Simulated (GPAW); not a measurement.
Write an ASE script for GPAW 26.7.0 that does the following.

| Item | Value |
| --- | --- |
| Task | equation of state |
| Functional | LDA |
| Potentials or basis | PAW data sets generated in the run's folder for this functional |
| Cutoff | 600 eV |
| Basis | pw |
| k mesh | 7 × 7 × 7 |
| Occupations | fermi-dirac, width 0.05 eV |
| Spin | no spin polarisation |
| Maxiter | 150 |
| Eos scales | [0.94, 0.96, 0.98, 1.0, 1.02, 1.04, 1.06] |

Crystal: ZnS.

```
Zn S
1.0
     0.00000    2.70200    2.70200
     2.70200    0.00000    2.70200
     2.70200    2.70200    0.00000
Zn S
1 1
Cartesian
  4.0530 4.0530 4.0530
  0.0000 0.0000 0.0000
```

These files were run (other wordings do the same):

run.py

```python
from ase import Atoms
from ase.eos import EquationOfState
from ase.io import Trajectory
from ase.units import GPa
from gpaw import GPAW, PW, setup_paths

setup_paths.insert(0, '.')

atoms = Atoms(['Zn', 'S'],
              cell=[[0.0, 2.702, 2.702],
                    [2.702, 0.0, 2.702],
                    [2.702, 2.702, 0.0]],
              scaled_positions=[[0.75, 0.75, 0.75],
                                [0.0, 0.0, 0.0]],
              pbc=True)

traj = Trajectory('eos.traj', 'w')
volumes, energies = [], []
for x in [0.94, 0.96, 0.98, 1.0, 1.02, 1.04, 1.06]:
    a = atoms.copy()
    a.set_cell(atoms.cell * x**(1 / 3), scale_atoms=True)
    calc = GPAW(mode=PW(600),
                xc='LDA',
                kpts={'size': (7, 7, 7), 'gamma': True},
                occupations={'name': 'fermi-dirac', 'width': 0.05},
                nbands=18,
                convergence={'density': 1e-05, 'energy': 1e-05},
                maxiter=150,
                txt=f'eos-{x:.2f}.txt')
    a.calc = calc
    energies.append(a.get_potential_energy(force_consistent=True))
    volumes.append(a.get_volume())
    p = -a.get_stress()[:3].mean() / GPa
    calc.write(f'eos-{x:.2f}.gpw')
    traj.write(a)
    print(f'{x:.2f} {volumes[-1]:10.4f} A^3 {energies[-1]:14.6f} eV {p:9.3f} GPa', flush=True)

v0, e0, B = EquationOfState(volumes, energies, eos='birchmurnaghan').fit()
print(f'V0 = {v0:.4f} A^3, E0 = {e0:.6f} eV, B0 = {B / GPa:.2f} GPa')
```

Potentials or basis: PAW data sets generated in the run's folder for this functional, pw.

Launch:

```console
$ gpaw-setup -f LDA S Zn
$ OMP_NUM_THREADS=1 python run.py
```

Results of the run:

```
Equilibrium volume : 18.50 Å³/atom (rough: see the caveat)
Bulk modulus       : 87 GPa (rough)
```

Caveat: the minimum lies near or beyond the end of the volumes run.

Run time: 80 s on 1 thread of Arm Neoverse V1 (shared host), peak memory 0.22 GiB.
